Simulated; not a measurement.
Input for the program (plane-wave DFT, PAW):

```yaml
crystal:
  lattice:
    - [4.1347858198, 0.0, 0.0]
    - [0.0, 2.9470270441, 3.0111257005]
    - [0.0, -2.9470270441, 3.0111257005]
  atoms:
    - { symbol: Zr, position: [0.5, 0.5073002253, 0.5073002253] }
    - { symbol: Pb, position: [0.0, -0.0518917847, -0.0518917847] }
    - { symbol: O, position: [0.5, 0.5620136396, 0.0305516711] }
    - { symbol: O, position: [0.5, 0.0305516711, 0.5620136396] }
    - { symbol: O, position: [0.0, 0.5590262487, 0.5590262487] }
basis:
  ecutwfc: 500
kpoints:
  mp_grid: { grid: [6, 6, 6] }
  band_path:
    path:
      - [[0.0, 0.0, 0.0], [0.0, 0.5, 0.5], [0.0, 0.51053035, 0.48946965]]
      - [[0.0, 0.48946965, -0.48946965], [0.0, 0.0, 0.0], [0.5, 0.0, 0.0], [0.5, 0.48946965, -0.48946965]]
      - [[0.5, 0.51053035, 0.48946965], [0.5, 0.5, 0.5], [0.0, 0.5, 0.5]]
      - [[0.0, 0.0, 0.0], [0.0, 0.5, 0.0], [0.5, 0.5, 0.0], [0.5, 0.0, 0.0], [0.5, 0.5, 0.5]]
    npoints: 14
hamiltonian:
  xc: r2scan
scf:
  occupations: { method: gaussian, width: 0.02 }
  n_extra_bands: 12
output:
  forces: true
  stress: true
  eigenvalues: true
  populations: true
  dos: { projected: true, de: 0.02, nscf_kmesh: { grid: [9, 9, 9] } }
  bader: true
  write_density: true
  write_potential: true
  elf: true
  volumetric_format: npy
```

Command:
```bash
dft run input.yaml --threads 2 --pin off --max-ram 5120MiB --backend cpu --events-out ev --progress --plain --runs-dir out
```

The calculation used an electronic-structure code, DFT r2SCAN, scalar-relativistic, plane waves, PAW.

From the run's log, abridged:

```
scf.n_extra_bands = 12 over 22 filled bands (N_el = 44.0): the run solves 34 bands
Pseudopotentials: kind: paw
Pseudopotential: Zr, paw, valence charge 12, recommended cutoff 500 eV (meta_gga)
Pseudopotential: Pb, paw, valence charge 14, recommended cutoff 500 eV (meta_gga)
Pseudopotential: O, paw, valence charge 6, recommended cutoff 500 eV (meta_gga)
Functional definition: r2SCAN
Crystal: 5 atoms, lattice volume = 73.383 Å³
Basis set: ecut = 500 eV, 1863 PW (Γ), exchange–correlation on 128×128×128 points (64 copies of the dense FFT grid, shifted against one another)
Bands: 34, of which v1, the nominal top of the filled ones, is band 22 counted from 1 (21 counted from 0)
Symmetry: 4 space group operations
Space group: Amm2 (ITA 38), of the structure as read, at distance tolerance 4.2e-5 Å
k-points: 52 of 216 (time reversal used)
Initial density: superposition of atomic densities (neutral atoms: chi_scale 0, normalization atom), corrected by the library's trained network
Initial wavefunctions: pseudopotential atomic-orbital guess
Functional: x = r2scan, c = r2scan; τ floored in thin density (d = 2e-4 eV/Å³)
SCF iter   1: F=—  HF=-17827.292655 eV  |F-HF|=—  |Δ(HF+E_count)|=         —  Δρ=1.09e-2  dr2=1.01e-1  dr2_τ=2.15e-1  ethr=1.77e-3  ⟨swp⟩=6.1  Hψ=8245  notcnv=0  defer=13
SCF iter   2: F=—  HF=-17827.355619 eV  |F-HF|=—  |Δ(HF+E_count)|=   6.30e-2  Δρ=5.50e-3  dr2=8.85e-3  dr2_τ=4.08e-3  ethr=2.29e-4  ⟨swp⟩=2.1  Hψ=3459  notcnv=0  defer=258
SCF iter   3: F=—  HF=-17827.355043 eV  |F-HF|=—  |Δ(HF+E_count)|=   5.76e-4  Δρ=2.20e-3  dr2=2.18e-3  dr2_τ=2.44e-4  ethr=2.01e-5  ⟨swp⟩=2.0  Hψ=3020  notcnv=0  defer=258
SCF iter   4: F=—  HF=-17827.354970 eV  |F-HF|=—  |Δ(HF+E_count)|=   7.29e-5  Δρ=6.22e-4  dr2=1.71e-4  dr2_τ=3.27e-5  ethr=4.96e-6  ⟨swp⟩=3.0  Hψ=3015  notcnv=0  defer=258
SCF iter   5: F=—  HF=-17827.354980 eV  |F-HF|=—  |Δ(HF+E_count)|=   9.93e-6  Δρ=2.77e-4  dr2=4.31e-5  dr2_τ=8.25e-6  ethr=3.88e-7  ⟨swp⟩=2.0  Hψ=2431  notcnv=0  defer=258
SCF iter   6: F=—  HF=-17827.354976 eV  |F-HF|=—  |Δ(HF+E_count)|=   3.47e-6  Δρ=5.81e-5  dr2=1.81e-6  dr2_τ=2.19e-7  ethr=9.80e-8  ⟨swp⟩=2.0  Hψ=2365  notcnv=0  defer=258
SCF iter   7: F=—  HF=-17827.354977 eV  |F-HF|=—  |Δ(HF+E_count)|=   8.28e-7  Δρ=2.13e-5  dr2=3.36e-7  dr2_τ=2.50e-8  ethr=4.10e-9  ⟨swp⟩=2.0  Hψ=2446  notcnv=0  defer=258
SCF iter   8: F=-17827.354977 eV  HF=-17827.354977 eV  |F-HF|=2.46e-8  |Δ(HF+E_count)|=   2.28e-8  Δρ=7.02e-6  dr2=3.94e-8  dr2_τ=1.10e-9  ethr=2.27e-10  ⟨swp⟩=14.1  Hψ=11823  notcnv=0
SCF 1 converged in 8 iterations: F = -17827.354977 eV  dr2 = 3.94e-8
SCF converged after 8 iterations
Free energy (F): -17827.354977 eV
Harris-Foulkes:  -17827.354977 eV  (|F-HF|=2.46e-8)
Internal energy: -17827.354977 eV  (E = F + TS)
E sigma→0 (E₀):  -17827.354977 eV
Fermi energy:    10.720679 eV
--- Per-component energies (eV) ---
  E_band       = -171.777658
  E_kinetic    = 1150.135016
  E_local      = -2655.268880  (includes V_loc(G=0)·N_el)
  E_nonlocal   = 568.157881
  E_hartree    = 963.223231
  E_xc         = -587.661872
  E_vxc        = -677.566911  (∫ρ·V_xc dr)
  E_paw        = -13879.773465  (= ΣΔE_a)
  E_vpaw       = -527.148274  (= ΣTr[D̂ρ^β])
  E_aug_tail   = 0.003055  (compensation charges beyond the density's cutoff)
  E_vtau       = 43.459710  (kinetic-family band-sum trace: ∫τ·v_τ [+ j·A + Jᵃ·Aᵃ] dr)
  E_ewald      = -3386.874881
  E_core_change = 0.704938  (= ΣΔE_core)
  E_smearing   =  0.000000  (= −TS)
--- Forces (eV/Å), atoms counted from 1 ---
  atom   1  Zr     0.00000000     0.00000000    -0.00288914
  atom   2  Pb     0.00000000     0.00000000    -0.00110585
  atom   3  O      0.00000000     0.00145233     0.00163625
  atom   4  O      0.00000000    -0.00145233     0.00163625
  atom   5  O      0.00000000     0.00000000     0.00074298
--- Stress (GPa, compression-positive) ---
       -0.030656       0.000000       0.000000
        0.000000      -0.001407       0.000000
        0.000000       0.000000       0.022224
  P = ⅓ Tr σ = -0.0033 GPa (-0.033 kbar)
--- Band table (eV; the first three rows and the last of 52) ---
  k-point 0: bands = ["-39.8184", "-17.2767", "-17.2757", "-17.2422", "-9.2016", "-8.6008", "-8.2199", "-6.8707", "-6.8405", "-6.7996", "-6.7765", "-6.5799", "3.0806", "6.1330", "6.2672", "6.4426", "7.5436", "7.7603", "7.7906", "7.7919", "7.8909", "8.3540", "13.1167", "13.6311", "13.8197", "15.0157", "16.1300", "16.8135", "16.9235", "17.0215", "19.5663", "20.1292", "20.4393", "24.7573"]
  k-point 1: bands = ["-39.8176", "-17.3293", "-17.2743", "-17.2525", "-9.1589", "-8.5160", "-8.1095", "-6.8688", "-6.8423", "-6.8013", "-6.7706", "-6.5776", "2.8353", "6.1129", "6.2301", "6.4481", "7.3397", "7.6166", "7.7083", "7.8314", "7.9396", "8.2312", "13.2768", "13.8957", "13.9346", "14.4595", "15.9328", "16.6611", "16.9293", "17.6907", "19.8767", "20.2573", "21.6925", "24.4868"]
  k-point 2: bands = ["-39.8160", "-17.4498", "-17.2716", "-17.2523", "-9.1016", "-8.4165", "-7.7817", "-6.8676", "-6.8466", "-6.8043", "-6.7489", "-6.5704", "2.4268", "5.6737", "6.0441", "6.2663", "7.1870", "7.4666", "7.4712", "7.8477", "8.2143", "8.4419", "13.0332", "13.4029", "14.5145", "14.5883", "16.0819", "16.4173", "16.8912", "18.7327", "20.3257", "21.0754", "23.1781", "23.9112"]
  k-point 51: bands = ["-39.8080", "-17.5758", "-17.5000", "-17.4725", "-8.1875", "-7.6930", "-7.6876", "-6.8050", "-6.8039", "-6.5855", "-6.4152", "-6.3804", "2.3059", "4.3740", "4.8278", "4.9274", "5.2534", "5.3100", "5.8665", "8.5250", "8.6670", "8.8838", "15.4762", "15.5277", "15.5968", "16.0818", "16.0995", "16.1960", "19.2373", "19.6602", "19.8453", "21.1113", "21.9107", "24.5431"]
--- Löwdin populations: 5 sites ---
  site symbol q [e]
     0     Zr     10.5341
     1     Pb     12.9777
     2      O      6.7700
     3      O      6.7700
     4      O      6.7600
  spilling = 0.004278 (of n_electrons = 44.000000)
--- Bader charges: 5 sites ---
  site symbol charge [e]  shift [e]
     0     Zr      2.6589     0.0012
     1     Pb      1.3769     0.0001
     2      O     -1.3470     0.0004
     3      O     -1.3469     0.0004
     4      O     -1.3419     0.0002
  estimated error of the sums over rays = 2.9e-4 e
```

The run converged.

Time: 76 s on 2 threads of Arm Neoverse V1, on a shared host, peak memory 0.65 GiB.

Spin-orbit coupling is left out, which matters for the bands of heavy elements.